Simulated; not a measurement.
The system is MnAlGe.

```xyz
6
Lattice="3.9140 0.0000 0.0000 0.0000 3.9140 0.0000 0.0000 0.0000 5.9330" Properties=species:S:1:pos:R:3 pbc="T T T"
Ge    0.0000    1.9570    4.2718
Ge    1.9570    0.0000    1.6612
Mn    1.9570    1.9570    0.0000
Mn    0.0000    0.0000    0.0000
Al    0.0000    1.9570    1.6197
Al    1.9570    0.0000    4.3133
```

Base run:

| Item | Value |
| --- | --- |
| Program | unnamed code |
| Functional | PBEsol |
| Potentials or basis | built-in PAW |
| Cutoff | 420 eV (not typed: the program's choice for these potentials) |
| k mesh | 6 × 6 × 4 |
| Occupations | fermi-dirac, width 0.05 eV |
| Spin | collinear spin, ferromagnetic start |
| Starting moments | [0.0, 0.0, 1.0, 1.0, 0.0, 0.0] μB |
| Fixed moment | 2 μB |

Its results: pressure -7.5 GPa; site moments Ge -0.05; Mn +1.11; Al -0.03 μB; largest force 0.663 eV/Å.

**Question.** The run is repeated on the same cell with these changes: fixed moment from 2 μB to 8 μB; moments at the start from [0.0, 0.0, 1.0, 1.0, 0.0, 0.0] to [0.0, 0.0, 4.0, 4.0, 0.0, 0.0]. What comes out?

**Answer.** Pressure 9.7 GPa; site moments Ge +0.11; Mn +3.31; Al +0.09 μB; largest force 1.739 eV/Å.

Caveats: the total moment is fixed, so each spin has its own Fermi level; the PAW data sets come from PBE, with cores solved anew for the run's functional, which leaves a small shift of forces and pressure; the thresholds are loose for stress; forces of over 1 eV/Å show positions far from the minimum, so gaps and moduli don't describe the material at rest (some runs).

Of two timed runs behind this (PBEsol single point; inputs of 6 atoms), the shorter took 9.6 s of wall time and the longer 9.9 s, on 2 threads of Intel Xeon Platinum 8259CL (Skylake/Cascade Lake). Launch command: `dft run input.yaml --threads 2 --pin off --max-ram 5632MiB --backend cpu --events-out ev --progress --plain --runs-dir out`. The hosts were shared with other jobs. The program was a development build.
